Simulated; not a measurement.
Here is a calculation.

The input input.yaml:

```yaml
crystal:
  lattice:
    - [4.3344, 0.0, 0.0]
    - [-2.1672, 3.7537005102, 0.0]
    - [0.0, 0.0, 5.1895]
  atoms:
    - { symbol: Ba, position: [0.0, 0.0, 0.0] }
    - { symbol: Ge, position: [0.3333333333, 0.6666666667, 0.4437] }
    - { symbol: Ga, position: [0.6666666667, 0.3333333333, 0.5432] }
    - { symbol: H, position: [0.6666666667, 0.3333333333, 0.873] }
hamiltonian:
  xc: { exchange: pbe, correlation: pbe, exx: { coeff: 0.25, omega: 0.2 } }
  pseudopotentials: { kind: paw }
kpoints:
  mp_grid: { grid: [4, 4, 3] }
scf:
  occupations: { method: fermi_dirac, width: 0.05 }
output:
  forces: true
  stress: true
  eigenvalues: true
```

Potentials or basis: built-in PAW.

Run with:

```bash
$ dft run input.yaml --threads 2 --pin off --max-ram 5632MiB --backend cpu --events-out ev --progress --plain --runs-dir out
```

**Question.** What does it give for the largest force?

**Answer.** 0.085 eV/Å.

**Question.** Estimate the band gap on the k mesh.

**Answer.** 1.13 eV, indirect (least direct gap 1.31 eV).

**Question.** Estimate the pressure.

**Answer.** 0.3 GPa.

Forces in eV/Å, atoms in the order of the input:
```
Ba   0.000  0.000 -0.065
Ge   0.000  0.000 -0.052
Ga   0.000  0.000  0.033
H    0.000  0.000  0.085
```

Caveat: odd divisions of the mesh miss points on the zone boundary, where band edges often lie, so the gap on the mesh can be too wide; spin-orbit coupling is left out, which moves the levels of the heavy elements; the PAW data sets come from PBE, with cores solved anew for the run's functional, which leaves a small shift of forces and pressure; the thresholds are loose for stress. A k mesh can miss the band edges.

Time and hardware: a run of the calculation behind this (4 atoms in its input) needed 22 s (wall time) on 2 threads of Intel Xeon Platinum 8559C (Emerald Rapids), with a peak memory of 1.4 GiB. The host was shared, so the time is rough. The program was a development build.
